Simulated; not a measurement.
The system is Ag2PdO2.

```
Ag Pd O
1.0
    -1.50402    2.27761    4.94885
     1.50402   -2.27761    4.94885
     1.50402    2.27761   -4.94885
Ag Pd O
2 1 2
Direct
  0.64242 0.64242 0.00000
  0.35758 0.35758 0.00000
  0.00000 0.00000 0.00000
  0.13730 0.63730 0.50000
  0.86270 0.36270 0.50000
```

- Program: an electronic-structure code
- Task: single point
- Functional: PBE
- Potentials or basis: built-in PAW
- Cutoff: 420 eV (not typed: the program's choice for these potentials)
- k mesh: 11 × 11 × 11
- Occupations: fermi-dirac, width 0.05 eV
- Spin: no spin polarisation

On this cell: pressure 6.0 GPa; largest force 0.443 eV/Å; band gap on the k mesh none (metal or under the smearing width).

The same run follows on a disturbed copy (atoms moved at random, drawn with an rms of 0.05 Å):

```
Ag Pd O
1.0
    -1.50402    2.27761    4.94885
     1.50402   -2.27761    4.94885
     1.50402    2.27761   -4.94885
Ag Pd O
2 1 2
Direct
  0.64029 0.64096 0.99213
  0.36091 0.35657 0.00590
  0.99386 0.98774 0.97963
  0.12878 0.63406 0.49302
  0.86571 0.35978 0.49464
```

Problem. What changes?

Solution. The energy (extrapolated to zero smearing) moves by +10.7 meV/atom; pressure 7.3 GPa; largest force 1.013 eV/Å; band gap on the k mesh none (metal or under the smearing width).

Forces in eV/Å, atoms in the order of the input:
```
Ag  -0.008 -0.076 -0.168
Ag  -0.012 -0.241  0.181
Pd   0.733  0.172 -0.228
O   -0.457  0.002  0.905
O   -0.256  0.143 -0.690
```

Stress tensor (GPa, compression positive):
```
 8.43 -0.01 -0.63
-0.01  4.39  0.18
-0.63  0.18  8.97
```

Run times: of two timed runs behind this (PBE single point; inputs of 5 atoms), the shorter needed 11 s of wall time and the longer 55 s, on 2 threads of Arm Neoverse V2. Launch command: `dft run input.yaml --threads 2 --pin off --max-ram 5120MiB --backend cpu --events-out ev --progress --plain --runs-dir out`. The hosts were shared, and the program was a development build.
